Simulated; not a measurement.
The system is NaTiO2.

```
Ti Na O
1.0
     1.50659    0.86983    5.39905
    -1.50659    0.86983    5.39905
     0.00000   -1.73966    5.39905
Ti Na O
1 1 2
Direct
  0.50000 0.50000 0.50000
  0.00000 0.00000 0.00000
  0.23620 0.23620 0.23620
  0.76380 0.76380 0.76380
```

The cell comes from a database or a generator and needn't be the stable form of this composition.

```yaml
Program: an electronic-structure code
Task: relaxation of cell and atoms
Functional: PBEsol
Dispersion: D3(BJ)-ATM
Potentials_or_basis: built-in PAW
Cutoff: "420 eV (not typed: the program's choice for these potentials)"
k_mesh: 10 × 10 × 10
Occupations: fermi-dirac, width 0.05 eV
Spin: no spin polarisation
```

At the start: volume 10.61 Å³/atom.

Question: Where does the relaxation end?

Answer: It ends after 7 steps and the volume is 10.08 Å³/atom (-5.0 %); space group R-3m (No. 166, to 0.05 Å).

The path:
| step | energy change (eV) | largest force (eV/Å) | volume (Å³) |
| --- | --- | --- | --- |
| 1 | 0.0000 | 0.0282 | 42.45 |
| 2 | -0.0633 | 0.1535 | 41.06 |
| 3 | -0.0749 | 0.0487 | 40.41 |
| 4 | -0.0752 | 0.0022 | 40.39 |
| 5 | -0.0695 | 0.0016 | 40.39 |
| 6 | -0.0699 | 0.0001 | 40.31 |
| 7 | -0.0696 | 0.0001 | 40.31 |

Final structure:
```cif
data_structure
_symmetry_space_group_name_H-M 'P 1'
_symmetry_Int_Tables_number 1
_cell_length_a 5.6782
_cell_length_b 5.6782
_cell_length_c 5.6782
_cell_angle_alpha 29.908
_cell_angle_beta 29.908
_cell_angle_gamma 29.908
_cell_volume 40.31
loop_
_atom_site_label
_atom_site_type_symbol
_atom_site_fract_x
_atom_site_fract_y
_atom_site_fract_z
_atom_site_occupancy
Ti1 Ti 0.50000 0.50000 0.50000 1
Na1 Na 0.00000 0.00000 0.00000 1
O1 O 0.23734 0.23734 0.23734 1
O2 O 0.76266 0.76266 0.76266 1
```

Caveat: the plane-wave basis is chosen anew once the cell has moved, so the energies of steps on either side of that aren't comparable; the pressure holds a Pulay correction of +0.6 GPa for the finite cutoff; an odd number of electrons without spin polarisation forces a metal; a magnetic or distorted state may lie lower; pairwise dispersion overbinds metals, which lowers pressure and volume; the PAW data sets come from PBE, with cores solved anew for the run's functional, which leaves a small shift of forces and pressure.

The run behind this (4 atoms in its input) needed 25 s (wall time) on 2 threads of Arm Neoverse V1, with a peak memory of 0.41 GiB. Launch command: `dft run input.yaml --threads 2 --pin off --max-ram 5632MiB --backend cpu --events-out ev --progress --plain --runs-dir out`. The host was shared, so the time is rough. The program was a development build.
